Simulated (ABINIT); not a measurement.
Crystal: SnS2 (Berndtite-2T).

```
Sn S
1.0
     3.63900    0.00000    0.00000
    -1.81950    3.15147    0.00000
     0.00000    0.00000    5.86800
Sn S
1 2
Direct
  0.00000 0.00000 0.00000
  0.66667 0.33333 0.75000
  0.33333 0.66667 0.25000
```

Base run:

- Program: ABINIT 10.8.3 (patched build)
- Functional: PBE
- Potentials or basis: PseudoDojo NC SR PBE v0.5 stringent
- Cutoff: 1225 eV
- k mesh: 6 × 6 × 4
- Occupations: fermi-dirac, width 0.05 eV
- Spin: no spin polarisation

Its results: band gap on the k mesh 1.46 eV, indirect (least direct gap 1.95 eV); pressure 4.0 GPa; largest force 0.252 eV/Å.

The run is repeated on the same cell with these changes: potentials or basis from PseudoDojo NC SR PBE v0.5 stringent to PseudoDojo NC SR PBE v0.4.1 standard; cutoff from 1225 eV to 980 eV; valence electrons from 34 to 26. What comes out?

Band gap on the k mesh 1.45 eV, indirect (least direct gap 1.94 eV); pressure 4.6 GPa; largest force 0.281 eV/Å.

Caveats: spin-orbit coupling is left out, which moves the levels of the heavy elements; this functional lacks dispersion, which binds the layers, so the pressure and a relaxed spacing across them are unreliable.

A k mesh can miss the band edges.

Of two timed runs behind this (PBE single point; inputs of 3 atoms), the shorter took 18 s of wall time and the longer 33 s, on 4 MPI ranks of Arm Neoverse V2 or Intel Xeon Platinum 8488C (Sapphire Rapids). Launch command: `mpirun --bind-to none -np 4 abinit run.abi > log 2>&1`. The hosts were shared with other jobs, which can slow a run.
